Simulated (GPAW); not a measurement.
Crystal: HfS2.

```
Hf S
1.0
     3.63966    0.00000    0.00000
    -1.81983    3.15204    0.00000
     0.00000    0.00000    6.05556
Hf S
1 2
Direct
  0.00000 0.00000 0.00000
  0.33333 0.66667 0.23605
  0.66667 0.33333 0.76395
```

The cell is a database's computed one.

Base run:

| Quantity | Value |
| --- | --- |
| Program | GPAW 26.7.0 |
| Functional | PBEint |
| Potentials or basis | PAW data sets generated in the run's folder for this functional |
| Cutoff | 600 eV |
| Basis | pw |
| k mesh | 8 × 8 × 5 |
| Occupations | fermi-dirac, width 0.05 eV |
| Spin | no spin polarisation |

Its results: band gap on the k mesh 1.16 eV, indirect (least direct gap 1.87 eV); pressure -0.1 GPa; largest force 0.088 eV/Å.

Task: The run is repeated on the same cell with these changes: functional from PBEint to PBEsol. What comes out?

Result: Band gap on the k mesh 1.12 eV, indirect (least direct gap 1.84 eV); pressure -1.3 GPa; largest force 0.021 eV/Å.

Caveats: spin-orbit coupling is left out, which moves the levels of the heavy elements; an odd mesh through Γ misses points on the zone boundary, where band edges often lie; this functional lacks dispersion, which binds the layers, so the pressure and a relaxed spacing across them are unreliable (some runs).

Of two timed runs behind this (inputs of 3 atoms), the shorter took 38 s of wall time and the longer 2.9 min, on one thread of Arm Neoverse V2. The hosts were shared with other jobs.
